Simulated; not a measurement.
# NbAs: the effect of functional

The system is NbAs.

```xyz
4
Lattice="-1.7597 1.7597 5.9545 1.7597 -1.7597 5.9545 1.7597 1.7597 -5.9545" Properties=species:S:1:pos:R:3 pbc="T T T"
Nb    0.0000    1.7597    0.0000
Nb    0.0000    0.0000    8.9318
As    0.0000    1.7597    4.9542
As    0.0000    0.0000    1.9769
```

The cell isn't the ideal one: volume scaled by 1.06.

Alike in all runs:

| Item | Value |
| --- | --- |
| Program | unnamed code |
| Task | single point |
| Potentials or basis | all-electron LAPW, scalar-relativistic |
| Basis error allowed | 0.002 eV/atom |
| k mesh | 11 × 11 × 11 |
| Occupations | fermi-dirac, width 0.05 eV |
| Spin | no spin polarisation |

```tsv
functional	cutoff	pressure (GPa)	largest force (eV/Å)
LDA	235 eV (chosen from the basis error)	?	?
PBEsol	236 eV (chosen from the basis error)	-10.9	0.22
r2SCAN	236 eV (chosen from the basis error)	-7.4	0.21
```

Q: What does the run with functional LDA give?

A: Pressure -13.8 GPa; largest force 0.21 eV/Å.

Wall-clock times with 4 atoms in the input: PBEsol single point, 2.5 min; LDA single point, 2.6 min; r2SCAN single point, 3 min. They ran on 2 threads of Arm Neoverse V1. The times give a sense of scale, and aren't a controlled comparison. The hosts were shared, and the program was a development build.
